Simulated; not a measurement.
# RbCaH3

```
CELL_PARAMETERS angstrom
4.54700 0.00000 0.00000
0.00000 4.54700 0.00000
0.00000 0.00000 4.54700
ATOMIC_POSITIONS crystal
Rb 0.00000 0.00000 0.00000
Ca 0.50000 0.50000 0.50000
H 0.00000 0.50000 0.50000
H 0.50000 0.00000 0.50000
H 0.50000 0.50000 0.00000
```

Atoms are numbered in the order listed.

The cell is COD entry 1538967, as deposited and not checked against the literature; nothing was relaxed.

Levels of theory: DFT, PBE, all-electron LAPW, scalar-relativistic; DFT, PBE, PAW with the program's default frozen-core files, scalar-relativistic; DFT, PBE, all-electron PAW with datasets made for the crystal, scalar-relativistic.

For LAPW: a Γ-centred 5×5×5 k mesh, Fermi–Dirac smearing of 0.02 eV, basis error target 1 meV/atom, no spin polarisation. PAW takes a cutoff of 420 eV at this cell. The crystal-made all-electron datasets (AE datasets) take a cutoff of 220 eV at this cell. The runs share mesh, smearing and spin set-up. Values come from LAPW unless marked.

No spin–orbit coupling: at heavy atoms the gradients can be off by tens of per cent for that reason.

```yaml
Field_gradients_Vzz_crystal-made_datasets: Rb1 0 (under 0.004), Ca2 0 (under 0.004), H3 0.39 (η = 0.00) in 10²¹ V/m²
Volume_per_atom: 126.9 bohr³
```

**Question.** Löwdin charges (with 0.22 e of the cell spilling out of the atomic basis, so their sizes and signs hang on that basis): what does the calculation give?

**Answer.** Rb1 0.68, Ca2 1.53, H3 -0.66 e.

**Question.** Give the computed value. Bader charges (from the PAW run).

**Answer.** Rb1 +0.77, Ca2 +1.46, H3 -0.74 e.

**Question.** Give the computed value. Band gap.

**Answer.** 3.28 eV, direct at M (0.5, 0.5, 0).

**Question.** Predict this quantity. Pressure at this cell.

**Answer.** -0.12 GPa.

Run times: 3 timed runs behind this (inputs of 5 atoms) took 5.6 to 11 s of wall time each, on 2 threads (processor not recorded). The program was a development build.
